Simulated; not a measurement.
Ta2O5:

```
Ta O
1.0
    -2.65173    2.65173    4.79352
     2.65173   -2.65173    4.79352
     2.65173    2.65173   -4.79352
Ta O
2 5
Cartesian
  0.0000 0.0000 7.6880
  0.0000 0.0000 1.8991
  1.3259 1.3259 2.3968
  1.3259 1.3259 -2.3968
  1.3259 -1.3259 2.3968
  -1.3259 1.3259 2.3968
  0.0000 0.0000 0.0000
```

The cell comes from a database or a generator and needn't be the stable form of this composition.

```yaml
Program: an electronic-structure code
Task: relaxation of cell and atoms
Functional: PBEsol
Dispersion: D3(BJ)
Potentials_or_basis: built-in PAW
Cutoff: "420 eV (not typed: the program's choice for these potentials)"
k_mesh: 7 × 7 × 7
Occupations: fermi-dirac, width 0.05 eV
Spin: no spin polarisation
```

At the start: volume 19.26 Å³/atom.

Question: Where does the relaxation end?

Answer: It ends after 7 steps and the volume is 18.66 Å³/atom (-3.1 %); space group I4/mmm (No. 139, to 0.05 Å).

The path:
| step | energy change (eV) | largest force (eV/Å) | volume (Å³) |
| --- | --- | --- | --- |
| 1 | 0.0000 | 0.1199 | 134.83 |
| 2 | -0.0841 | 0.0891 | 130.22 |
| 3 | -0.0837 | 0.0157 | 130.76 |
| 4 | -0.0837 | 0.0046 | 130.76 |
| 5 | -0.0733 | 0.0048 | 130.76 |
| 6 | -0.0737 | 0.0007 | 130.65 |
| 7 | -0.0734 | 0.0008 | 130.65 |

Final structure:
```
Ta O
1.0
    -2.61809    2.61809    4.76509
     2.61809   -2.61809    4.76509
     2.61809    2.61809   -4.76509
Ta O
2 5
Direct
  0.80291 0.80291 0.00000
  0.19709 0.19709 0.00000
  0.50000 0.50000 0.50000
  0.00000 0.00000 0.50000
  0.00000 0.50000 0.00000
  0.50000 0.00000 0.00000
  0.00000 0.00000 0.00000
```

Caveat: the plane-wave basis is chosen anew once the cell has moved, so the energies of steps on either side of that aren't comparable; the pressure holds a Pulay correction of +0.5 GPa for the finite cutoff; the PAW data sets come from PBE, with cores solved anew for the run's functional, which leaves a small shift of forces and pressure.

The PBEsol+D3(BJ) cell relaxation behind this (7 atoms in its input) took 19 s (wall time) on 4 threads of Arm Neoverse V2, with a peak memory of 0.56 GiB. Command: `dft run input.yaml --threads 4 --pin off --max-ram 11264MiB --backend cpu --events-out ev --progress --plain --runs-dir out`. The host was shared, and the program was a development build.
